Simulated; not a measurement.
Input and command of a plane-wave DFT calculation:

```yaml
crystal:
  lattice:
    - [5.4143758542, 0.0, 0.0]
    - [-2.7071879271, 4.6889870354, 0.0]
    - [0.0, 0.0, 4.385035118]
  atoms:
    - { symbol: Sr, position: [0.0, 0.0, 0.0] }
    - { symbol: Pd, position: [0.3333333333, 0.6666666667, 0.0] }
    - { symbol: Pd, position: [0.6666666667, 0.3333333333, 0.0] }
    - { symbol: Pd, position: [0.5, 0.0, 0.5] }
    - { symbol: Pd, position: [0.5, 0.5, 0.5] }
    - { symbol: Pd, position: [0.0, 0.5, 0.5] }
basis:
  ecutwfc: 500
kpoints:
  mp_grid: { grid: [12, 12, 8] }
hamiltonian:
  xc: r2scan
scf:
  occupations: { method: gaussian, width: 0.1 }
output:
  forces: true
  stress: true
  eigenvalues: true
```

```bash
dft run input.yaml --threads 1 --pin off --max-ram 2560MiB --backend cpu --events-out ev --progress --plain --runs-dir out
```

Processor: Arm Neoverse V2, 1 thread, on a host shared with other jobs.

Q: Estimate time, memory and problem size.

A: About 73 s on 1 thread of Arm Neoverse V2, with other jobs on the host, peak memory 0.9 GiB. It solves 60 bands at 95 k points (the mesh reduced by symmetry) with about 2811 plane waves, in 8 SCF iterations.
